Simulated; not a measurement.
Crystal: TlCl.

```
CELL_PARAMETERS angstrom
3.83400 0.00000 0.00000
0.00000 3.83400 0.00000
0.00000 0.00000 3.83400
ATOMIC_POSITIONS crystal
Tl 0.00000 0.00000 0.00000
Cl 0.50000 0.50000 0.50000
```

* Program: an electronic-structure code
* Task: relaxation of cell and atoms
* Functional: RPBE
* Potentials or basis: all-electron LAPW, scalar-relativistic
* Basis error allowed: 0.001 eV/atom
* k mesh: 7 × 7 × 7
* Occupations: fermi-dirac, width 0.05 eV
* Spin: no spin polarisation

At the start: volume 28.18 Å³/atom.

Question: How do energy, volume and symmetry change on relaxing?

Answer: Over 5 steps the energy falls by 45.8 meV/atom and the volume is 33.09 Å³/atom (+17.4 %); space group Pm-3m (No. 221, to 0.05 Å).

The path:
```tsv
step	energy change (eV)	largest force (eV/Å)	volume (Å³)
1	0.0000	0.0000	56.36
2	-0.0719	0.0000	61.21
3	-0.0903	0.0000	64.81
4	-0.0916	0.0000	66.17
5	-0.0916	0.0000	66.17
```

Final structure:
```
Tl Cl
1.0
     4.04481    0.00000    0.00000
     0.00000    4.04481    0.00000
     0.00000    0.00000    4.04481
Tl Cl
1 1
Direct
  0.00000 0.00000 0.00000
  0.50000 0.50000 0.50000
```

Caveat: the volume moved by over 15 %; the volume moved by +17 % from the deposited cell, more than functionals usually miss.

The RPBE cell relaxation behind this (2 atoms in its input) took 17 s of wall time on one thread of Arm Neoverse V1, with a peak memory of 0.27 GiB. Command: `dft run input.yaml --threads 1 --pin off --max-ram 3072MiB --backend cpu --events-out ev --progress --plain --runs-dir out`. The host was shared with other jobs. The program was a development build.
